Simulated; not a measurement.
Relaxation of ZrOs

Computed with DFT PBEsol, scalar-relativistic, plane waves, PAW. Settings: 420 eV cutoff, 14×14×14 k-mesh, Gaussian smearing of 0.10 eV, no spin polarisation.

What was changed: relaxed at 15 GPa.

Spin–orbit coupling is left out, which can shift energies with elements as heavy as these.

Other phases may be more stable at this pressure.

Command:

```bash
dft run input.yaml --threads 1 --pin off --max-ram 2560MiB --backend cpu --events-out ev --progress --plain --runs-dir out
```

Input:

```yaml
crystal:
  lattice:
    - [3.1834353992, 0.0, 0.0]
    - [0.0, 3.1834353992, 0.0]
    - [0.0, 0.0, 3.1834353992]
  atoms:
    - { symbol: Zr, position: [0.5, 0.5, 0.5] }
    - { symbol: Os, position: [0.0, 0.0, 0.0] }
basis:
  ecutwfc: 420
kpoints:
  mp_grid: { grid: [14, 14, 14] }
hamiltonian:
  xc: pbesol
scf:
  occupations: { method: gaussian, width: 0.1 }
output:
  forces: true
  stress: true
  eigenvalues: true
  write_density: true
  write_potential: true
  elf: true
  volumetric_format: npy
relax:
  adjacent_minimum: "off"
  f_tol: 0.008
  max_steps: 50
  cell: { stress_tol: 0.08, p_target: 15.0 }
```

F is the free energy. Steps run on the plane waves of an earlier cell, but the last one, and at times one on the way, on a freshly chosen basis, so a repeated geometry can differ a little in energy. The relaxation lowers the enthalpy F + PV at the target pressure, so F itself can rise.

Steps:

```tsv
step	F − F(1) (eV)	largest force component (eV/Å)	V (Å³/atom)	P (GPa)
1	0.0000	0.000	16.131	15.22
2	-0.0090	0.000	16.180	14.37
3	-0.0024	0.000	16.144	15.00
4	-0.0024	0.000	16.144	15.00
```

Relaxed structure:

```cif
data_structure
_symmetry_space_group_name_H-M 'P 1'
_symmetry_Int_Tables_number 1
_cell_length_a 3.1843
_cell_length_b 3.1843
_cell_length_c 3.1843
_cell_angle_alpha 90.000
_cell_angle_beta 90.000
_cell_angle_gamma 90.000
_cell_volume 32.29
loop_
_atom_site_label
_atom_site_type_symbol
_atom_site_fract_x
_atom_site_fract_y
_atom_site_fract_z
_atom_site_occupancy
Zr1 Zr 0.50000 0.50000 0.50000 1
Os1 Os 0.00000 0.00000 0.00000 1
```

Symmetry: Pm-3m, No. 221, cubic system. Conventional cell: a = 3.184 Å, b = 3.184 Å, c = 3.184 Å, α = 90.00°, β = 90.00°, γ = 90.00°. Zr (site symmetry m-3m) has 8 Os at 2.76 Å as nearest neighbours. Around Os (site symmetry m-3m) lie 8 Zr at 2.76 Å.

The run converged. It took 16 s on 1 thread of Arm Neoverse V2, with other jobs on the host, peak memory 0.34 GiB.